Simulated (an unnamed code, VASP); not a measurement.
# MgSi: VASP beside the unnamed code

INCAR

```
SYSTEM = MgSi
ALGO = Normal ; EDIFF = 1E-7
ENCUT = 520 ; GGA = PS
ISIF = 2 ; ISMEAR = -1
LASPH = .True. ; LCHARG = .False.
LREAL = .False. ; LWAVE = .False.
NBANDS = 14 ; NELM = 60
PREC = Accurate ; SIGMA = 0.05
```

The input KPOINTS:

```
k-points
0
Gamma
  9 9 6
  0 0 0
```

The input POSCAR:

```
MgSi
1.0
    5.4349452083     -1.5118920892      0.0000000000
    5.4349452083      1.5118920892      0.0000000000
   -1.6851192097      0.0000000000      4.5685057613
Si Mg
2 2
Direct
    0.3475170000      0.3475170000      0.1583690000
    0.6524830000      0.6524830000      0.8416310000
    0.1057930000      0.1057930000      0.3140480000
    0.8942070000      0.8942070000      0.6859520000
```

The input input.yaml:

```yaml
crystal:
  lattice:
    - [5.4349452083, -1.5118920892, 0.0]
    - [5.4349452083, 1.5118920892, 0.0]
    - [-1.6851192097, 0.0, 4.5685057613]
  atoms:
    - { symbol: Si, position: [0.347517, 0.347517, 0.158369] }
    - { symbol: Si, position: [0.652483, 0.652483, 0.841631] }
    - { symbol: Mg, position: [0.105793, 0.105793, 0.314048] }
    - { symbol: Mg, position: [0.894207, 0.894207, 0.685952] }
hamiltonian:
  xc: pbesol
  pseudopotentials: { kind: paw }
kpoints:
  mp_grid: { grid: [9, 9, 6] }
scf:
  occupations: { method: fermi_dirac, width: 0.05 }
output:
  forces: true
  stress: true
  eigenvalues: true
  write_density: true
  write_potential: true
  elf: true
  volumetric_format: npy
```

Change from the starting cell: volume scaled by 1.06.

Alike in both runs: task single point; functional PBEsol; k mesh 9 × 9 × 6; occupations fermi-dirac, width 0.05 eV; no spin polarisation.

|  | VASP | unnamed code |
| --- | --- | --- |
| version | VASP 6.6.1 | unnamed code |
| potentials or method | VASP PAW PBE potentials, release 64 (Si, Mg) | unnamed-code PAW |
| plane-wave cutoff (eV) | 520 | 420 |
| valence electrons in the cell | 12 | 28 |

```tsv
	VASP	unnamed code	unnamed code less VASP
gap on the k mesh at the Fermi level (eV)	none	none	-
pressure (GPa)	-4.3	-4.2	+0.05
largest component of the traceless stress (GPa)	2.76	2.73	-0.032
rms of the force components (eV/Å)	0.114	0.116	+0.0021
```

Atom by atom the forces differ by 0.002 eV/Å (rms over components). A gap of «none» marks a metal or a gap that the smearing closes. The two sets of potentials don't hold the same shells in valence.

Caveats: the PAW data sets were made with another functional, which shifts forces and pressure a little (VASP); the PAW data sets come from PBE, with cores solved anew for the run's functional, which leaves a small shift of forces and pressure (unnamed code).

Run times:

- unnamed code: 7.7 s of wall time on 1 thread of an Intel Xeon at 2.3 GHz, started by `dft run input.yaml --threads 1 --pin off --max-ram 3584MiB --backend cpu --events-out ev --progress --plain --runs-dir out`.

Each time is that of a single run on a shared host, so it is rough. A time includes anything else that the run computed. The unnamed code was a development build.
